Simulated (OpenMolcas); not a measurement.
**SVWN/cc-pVTZ (RICD fitting) run of C2H2Cl2 (cis-1,2-Dichloroethene)**

We compute a single-point energy of C2H2Cl2 (cis-1,2-Dichloroethene). 

The results are computed with OpenMolcas 26.06.

4 further runs of the same task are left out: 4 set aside as unsound or not needed.

**Measured values to compare with.**

From NIST CCCBDB, for the gas: dipole moment 1.9 D.

The runs below are set against these values where they give the same quantity.

## (1) The structure to begin with

C2H2Cl2 has 6 atoms, charge 0, and is taken as a singlet. As SMILES, `Cl/C=C\Cl`. The coordinates come from a PBE0-D4/def2-TZVP relaxation.

Bond lengths: Cl1–C2 1.705 Å, C2–C3 1.324 Å, C3–Cl4 1.705 Å, C2–H5 1.082 Å, C3–H6 1.082 Å. Angles: Cl1–C2–C3 124.9°, C2–C3–Cl4 124.9°, Cl1–C2–H5 114.8°, C3–C2–H5 120.4°, C2–C3–H6 120.4°, Cl4–C3–H6 114.8°.

## (2) The energy at SVWN/cc-pVTZ (RICD fitting)

Input file job.input:

```
* C2H2Cl2 Kohn-Sham DFT

&GATEWAY
 BasLib = $CurrDir
 Coord
 6
 bohr
 Cl     1.35185338    -3.54251839    -0.84689966
 C      1.21275064    -0.42220261    -0.05465088
 C     -0.89875374     0.89886713     0.19042770
 Cl    -3.86774025    -0.27686377    -0.24107236
 H      3.02894752     0.46508050     0.25239182
 H     -0.82705754     2.87763715     0.69980338
 Basis = cc-pVTZ
 Group = NoSym
 RICD

&SEWARD

&SCF
 KSDFT = SVWN
 Thresholds = 1e-06 0.001 0.001 0.01
 PrOrbitals = 1 1
```

The basis set cc-pVTZ is read from a file made from the Basis Set Exchange's data (not shown).

The run is started by

```console
$ export MOLCAS_MEM=1860
$ pymolcas job.input > job.log
```

The log of the run:

```text
--- Start Module: gateway ---

                                              &GATEWAY

                       available to each process: 1.9 GB of memory, 1 thread

 Basis Set     1 Label: CL.CC-PVTZ
 Basis set is read from library:.
 basistype.tbl is not found

 Basis Set     2 Label: C.CC-PVTZ
 Basis set is read from library:.
 basistype.tbl is not found

 Basis Set     3 Label: CL.CC-PVTZ
 Basis set is read from library:.
 basistype.tbl is not found

 Basis Set     4 Label: H.CC-PVTZ
 Basis set is read from library:.
 basistype.tbl is not found

++    Symmetry information:
      ---------------------

                    Character Table for C1

                             E
                    a        1  x, y, xy, Rz, z, xz, Ry, yz, Rx, I
--

++    Basis set information:
      ----------------------

      Basis set label: CL.CC-PVTZ.........

      Electronic valence basis set:
      ------------------
      Associated Effective Charge  17.000000 au
      Associated Actual Charge     17.000000 au
      Nuclear Model: Point charge

      Shell  nPrim  nBasis  Cartesian Spherical Contaminant
         s      15       5        X
         p       9       4        X
         d       2       2                 X
         f       1       1                 X

      Basis set label: C.CC-PVTZ.........

      Electronic valence basis set:
      ------------------
      Associated Effective Charge   6.000000 au
      Associated Actual Charge      6.000000 au
      Nuclear Model: Point charge

      Shell  nPrim  nBasis  Cartesian Spherical Contaminant
         s      10       4        X
         p       5       3        X
         d       2       2                 X
         f       1       1                 X

      Basis set label: CL.CC-PVTZ.........

      Electronic valence basis set:
      ------------------
      Associated Effective Charge  17.000000 au
      Associated Actual Charge     17.000000 au
      Nuclear Model: Point charge

      Shell  nPrim  nBasis  Cartesian Spherical Contaminant
         s      15       5        X
         p       9       4        X
         d       2       2                 X
         f       1       1                 X

      Basis set label: H.CC-PVTZ.........

      Electronic valence basis set:
      ------------------
      Associated Effective Charge   1.000000 au
      Associated Actual Charge      1.000000 au
      Nuclear Model: Point charge

      Shell  nPrim  nBasis  Cartesian Spherical Contaminant
         s       5       3        X
         p       2       2        X
         d       1       1                 X
--

++    Molecular structure info:
      -------------------------

                    ************************************************
                    **** Cartesian Coordinates / bohr, angstrom ****
                    ************************************************

     Center  Label                x              y              z                     x              y              z
        1      CL1              1.351853      -3.542518      -0.846900              0.715370      -1.874620      -0.448160
        2      C2               1.212751      -0.422203      -0.054651              0.641760      -0.223420      -0.028920
        3      C3              -0.898754       0.898867       0.190428             -0.475600       0.475660       0.100770
        4      CL4             -3.867740      -0.276864      -0.241072             -2.046720      -0.146510      -0.127570
        5      H5               3.028948       0.465081       0.252392              1.602850       0.246110       0.133560
        6      H6              -0.827058       2.877637       0.699803             -0.437660       1.522780       0.370320

                    ***************************************
                    *    InterNuclear Distances / bohr    *
                    ***************************************

               1 CL1           2 C2            3 C3            4 CL4           5 H5            6 H6
    1 CL1      0.000000
    2 C2       3.222325        0.000000
    3 C3       5.085979        2.502746        0.000000
    4 CL4      6.186735        5.085987        3.222331        0.000000
    5 H5       4.481287        2.044534        3.952069        6.954013        0.000000
    6 H6       6.954016        3.952083        2.044538        4.481280        4.570490        0.000000

                    *******************************************
                    *    InterNuclear Distances / angstrom    *
                    *******************************************

               1 CL1           2 C2            3 C3            4 CL4           5 H5            6 H6
    1 CL1      0.000000
    2 C2       1.705181        0.000000
    3 C3       2.691384        1.324396        0.000000
    4 CL4      3.273879        2.691388        1.705184        0.000000
    5 H5       2.371395        1.081921        2.091345        3.679905        0.000000
    6 H6       3.679907        2.091352        1.081923        2.371391        2.418599        0.000000

                    **************************************
                    *    Valence Bond Angles / degree    *
                    **************************************
                          Atom centers                 Phi
                      3 C3       2 C2       5 H5       120.38
                      2 C2       3 C3       6 H6       120.38

           ***************************************************************
           *              Valence Dihedral Angles / degree               *
           ***************************************************************
                    Atom centers                       Phi1     Phi2     Theta
           5 H5       2 C2       3 C3       6 H6        120.38   120.38     0.00
--

            Nuclear Potential Energy            186.11640509 au

--- Stop Module: gateway /rc=_RC_ALL_IS_WELL_ ---

--- Start Module: seward ---

                                              &SEWARD

                       available to each process: 1.9 GB of memory, 1 thread

               SEWARD will generate:
                  Multipole Moment integrals up to order  2
                  Kinetic Energy integrals
                  Nuclear Attraction integrals (point charge)
                  One-Electron Hamiltonian integrals
                  Velocity integrals
                  Orbital angular momentum around ( -0.8545  -1.2972  -0.3695 )
                  Velocity quadrupole around ( -0.8545  -1.2972  -0.3695 )
                  RI decomposed two-electron repulsion integrals stored Cholesky style
                   - acCD auxiliary basis
                   - CD Threshold:   1.00E-04

                   Integrals are discarded if absolute value <: 1.00E-14
                   Integral cutoff threshold is set to       <: 1.00E-16

            Nuclear Potential Energy            186.11640509 au

      Basis set specifications :
      Symmetry species         a
      Basis functions          156

--- Stop Module: seward /rc=_RC_ALL_IS_WELL_ ---
--- Module seward spent 2 seconds ---

--- Start Module: scf ---

                                                &SCF

                       available to each process: 1.9 GB of memory, 1 thread

++    Input section:
      --------------

      Header of the integral files:

      Cartesian coordinates in angstrom:
      -----------------------------------------------------
      No.  Label        X            Y            Z
      -----------------------------------------------------
       1   CL1        0.71537000  -1.87462000  -0.44816000
       2   C2         0.64176000  -0.22342000  -0.02892000
       3   C3        -0.47560000   0.47566000   0.10077000
       4   CL4       -2.04672000  -0.14651000  -0.12757000
       5   H5         1.60285000   0.24611000   0.13356000
       6   H6        -0.43766000   1.52278000   0.37032000
      -----------------------------------------------------
      Nuclear repulsion energy =  186.11640509
--

++    Orbital specifications:
      -----------------------

      Symmetry species               1
                                     a
      Frozen orbitals                0
      Occupied orbitals             24
      Secondary orbitals           132
      Deleted orbitals               0
      Total number of orbitals     156
      Number of basis functions    156
--

      Molecular charge                           0.000

      Numerical integration parameters
      --------------------------------
      Radial quadrature type:                         MHL
      Size of radial grid:                            75
      Lebedev angular grid:                           29
      Angular grid pruned with the crowding factor:  3.00E+00
                                 and fading factor:  6.00E+00
      Screening threshold for integral computation:   1.00E-11
      Radial quadrature accuracy:                     1.00E-25
      Maximum batch size:                             128
      AO values are stored on disk
      The same grid will be used for all iterations.

      DFT functional specifications
      -----------------------------
      Using Libxc version: 6.2.2
      Please cite the following reference:
      S. Lehtola, C. Steigemann, M. J.T. Oliveira, and M. A.L. Marques.,  SoftwareX 7, 1–5 (2018) doi:10.1016/j.softx.2017.11.002

      * Slater exchange
        - P. A. M. Dirac.,  Math. Proc. Cambridge Philos. Soc. 26, 376 (1930) doi:10.1017/S0305004100016108
        - F. Bloch.,  Z. Phys. 57, 545 (1929) doi:10.1007/BF01340281
      * Vosko, Wilk & Nusair (VWN5_RPA)

++    Optimization specifications:
      ----------------------------

      SCF Algorithm: LK-RI/DF
      LK screening threshold:                     4.50E-02
      Local-Exchange (LK) algorithm.
       - the density matrix is decomposed
      D(i)-D(i-1) density differences are used
      Number of density matrices in core                 5
      Maximum number of NDDO SCF iterations            400
      Maximum number of HF SCF iterations              400
      Threshold for SCF energy change             1.00E-06
      Threshold for density matrix                1.00E-03
      Threshold for Fock matrix                   1.00E-03
      Threshold for linear dependence             1.00E-09
      Threshold at which DIIS is turned on        1.50E-01
      Maximum depth in the DIIS procedure                5
      Maximum depth in the BFGS Hessian update          30
      Threshold at which QNR/C2DIIS is turned on  7.50E-02
      Threshold for Norm(delta) (QNR/C2DIIS)      1.00E-02
      All orbitals punched on: SCFORB
--

      Input vectors read from INPORB
      Orbital file label: *Guess orbitals

++ Convergence information
                                   SVWN       iterations: Energy and convergence statistics

Iter     Tot. SVWN       One-elec.       Two-elec.     Energy      Max Dij or  Max Fij      DNorm      TNorm      AccCon     Time
         Energy          Energy          Energy        Change      Delta Norm                                                in Sec.
   1  -994.826664599 -1804.960745011   624.017675326   0.00E+00    3.95E-01*   2.70E-01*    9.97E+00   2.73E+02   None         0.
   2  -994.640682060 -1814.707423473   633.950336327   1.86E-01*   2.63E-01*   9.28E-02*    4.85E+00   2.77E+02   EDIIS        0.
   3  -995.109207271 -1810.631276474   629.405664117  -4.69E-01*   3.60E-01*   4.15E-02*    2.02E+00   2.74E+02   EDIIS        0.
   4  -995.023161626 -1807.404413944   626.264847232   8.60E-02*   6.38E-02*   2.71E-02*    1.82E+00   2.75E+02   EDIIS        0.
   5  -995.139010617 -1808.806721218   627.551305516  -1.16E-01*   9.87E-03*   7.49E-03*    4.53E-01   2.74E+02   c2DIIS       0.
   6  -995.144195291 -1809.499283089   628.238682713  -5.18E-03*   1.20E-02*   1.91E-03*    9.36E-02   2.74E+02   QNRc2DIIS    0.
   7  -995.144178256 -1809.172699243   627.912115901   1.70E-05*   6.63E-03    2.01E-03*    8.71E-02   2.74E+02   QNRc2DIIS    0.
   8  -995.144281653 -1809.315833319   628.055146580  -1.03E-04*   1.48E-03    7.82E-04     4.73E-02   2.74E+02   QNRc2DIIS    0.
   9  -995.144287882 -1809.332286554   628.071593586  -6.23E-06*   1.67E-04    4.12E-05     8.18E-03   2.74E+02   QNRc2DIIS    0.
  10  -995.144287941 -1809.333643180   628.072950153  -5.89E-08    3.20E-05    8.63E-06     1.37E-03   2.74E+02   QNRc2DIIS    0.

       Convergence after  10 Iterations
--

 *****************************************************************************************************************************
 *                                             SCF/KS-DFT Program, Final results                                             *
 *                                                       Final Results                                                       *
 *****************************************************************************************************************************

::    Total KS-DFT energy                            -995.1442879408
      One-electron energy                           -1809.3336431795
      Two-electron energy                             628.0729501529
      Nuclear repulsion energy                        186.1164050858
      Kinetic energy (interpolated)                   992.9499622466
      Virial theorem                                    1.0022099056
      Total spin, S(S+1)                                0.0000000000
      Total spin, S                                     0.0000000000
      Max non-diagonal density matrix element           0.0000190446
      Max non-diagonal Fock matrix element              0.0000040491

      All orbitals with orbital energies smaller than  E(LUMO)+0.5 are printed

++    Molecular orbitals:
      -------------------

      Title: RKS-DFT orbitals

      Molecular orbitals for symmetry species 1: a

          Orbital            1         2         3         4         5         6         7         8         9        10
          Energy         -100.3778 -100.3778   -9.8751   -9.8743   -9.1834   -9.1834   -7.0445   -7.0445   -7.0342   -7.0342
          Occ. No.          2.0000    2.0000    2.0000    2.0000    2.0000    2.0000    2.0000    2.0000    2.0000    2.0000

          Orbital           11        12        13        14        15        16        17        18        19        20
          Energy           -7.0330   -7.0330   -0.8534   -0.8124   -0.6938   -0.5454   -0.4906   -0.4532   -0.3950   -0.3853
          Occ. No.          2.0000    2.0000    2.0000    2.0000    2.0000    2.0000    2.0000    2.0000    2.0000    2.0000

          Orbital           21        22        23        24        25        26        27        28        29        30
          Energy           -0.3350   -0.3111   -0.3010   -0.2518   -0.0783   -0.0461    0.0006    0.0031    0.0800    0.1519
          Occ. No.          2.0000    2.0000    2.0000    2.0000    0.0000    0.0000    0.0000    0.0000    0.0000    0.0000

          Orbital           31        32        33        34        35        36        37        38        39        40
          Energy            0.1697    0.2122    0.2209    0.2228    0.2324    0.2516    0.2725    0.2799    0.2854    0.2947
          Occ. No.          0.0000    0.0000    0.0000    0.0000    0.0000    0.0000    0.0000    0.0000    0.0000    0.0000

          Orbital           41        42        43        44        45        46        47        48
          Energy            0.3075    0.3117    0.3366    0.3634    0.3744    0.4001    0.4074    0.4135
          Occ. No.          0.0000    0.0000    0.0000    0.0000    0.0000    0.0000    0.0000    0.0000

--

++    Molecular charges:
      ------------------

      Mulliken charges per centre and basis function type
      ---------------------------------------------------

                CL1     C2      C3      CL4     H5      H6
      1s       5.9226  3.2173  3.2173  5.9226  0.7975  0.7975
      2px      3.9379  0.9828  0.7664  3.3310  0.0101  0.0096
      2pz      3.8370  1.0256  1.0364  3.8675  0.0146  0.0146
      2py      3.2601  0.7767  0.9822  3.8366  0.0146  0.0151
      3d2+     0.0198  0.0383  0.0456  0.0166  0.0007  0.0005
      3d1+     0.0011  0.0127  0.0329  0.0190  0.0008  0.0001
      3d0      0.0085  0.0103  0.0077  0.0074  0.0002  0.0003
      3d1-     0.0213  0.0264  0.0083  0.0029  0.0002  0.0008
      3d2-     0.0122  0.0354  0.0287  0.0171  0.0009  0.0010
      4f3+     0.0011  0.0024  0.0024  0.0013  0.0000  0.0000
      4f2+     0.0011  0.0010  0.0007  0.0006  0.0000  0.0000
      4f1+     0.0001  0.0005  0.0010  0.0009  0.0000  0.0000
      4f0      0.0006  0.0014  0.0015  0.0006  0.0000  0.0000
      4f1-     0.0011  0.0012  0.0006  0.0002  0.0000  0.0000
      4f2-     0.0002  0.0009  0.0011  0.0005  0.0000  0.0000
      4f3-     0.0015  0.0013  0.0015  0.0015  0.0000  0.0000
      Total   17.0262  6.1343  6.1343 17.0262  0.8395  0.8395

      N-E     -0.0262 -0.1343 -0.1343 -0.0262  0.1605  0.1605

      Total electronic charge=   48.000000

      Total            charge=   -0.000000
--

++    Molecular properties:
      ---------------------

      Charge (e):
                      =   -0.0000
      Dipole Moment (debye):
      Origin of the operator (angstrom)=   -0.4522   -0.6864   -0.1955
                   X=  9.3308E-01               Y=  1.4164E+00               Z=  4.0348E-01           Total=  1.7435E+00
      Quadrupole Moment (debye*angstrom):
      Origin of the operator (angstrom)=   -0.4522   -0.6864   -0.1955
                  XX= -3.5799E+01              XY=  1.9856E+00              XZ=  6.2644E-01              YY= -3.4162E+01
                  YZ=  1.1940E+00              ZZ= -3.8154E+01
      In traceless form (debye*angstrom)
                  XX=  3.5895E-01              XY=  2.9784E+00              XZ=  9.3965E-01              YY=  2.8146E+00
                  YZ=  1.7910E+00              ZZ= -3.1736E+00
--

--- Stop Module: scf /rc=_RC_ALL_IS_WELL_ ---
--- Module scf spent 5 seconds ---

.##################.
.# Happy landing! #.
.##################.

    Timing: Wall=8.51 User=7.59 System=0.87
```

Run time: 8.7 s. Hardware: 1 thread of Arm Neoverse V2, shared host; peak memory 0.19 GiB.

## (3) Summary of results

Level: SVWN/cc-pVTZ (RICD fitting).

| quantity | value |
| --- | --- |
| total energy | -995.14429 Eh |
| dipole moment | 1.74 D |
| HOMO energy | -6.85 eV |
| LUMO energy | -2.13 eV |
| HOMO–LUMO gap | 4.72 eV |

**Reading.** Experiment gives 1.90 D for the dipole moment (NIST CCCBDB), so the computed value is 0.16 D (8 %) too low.
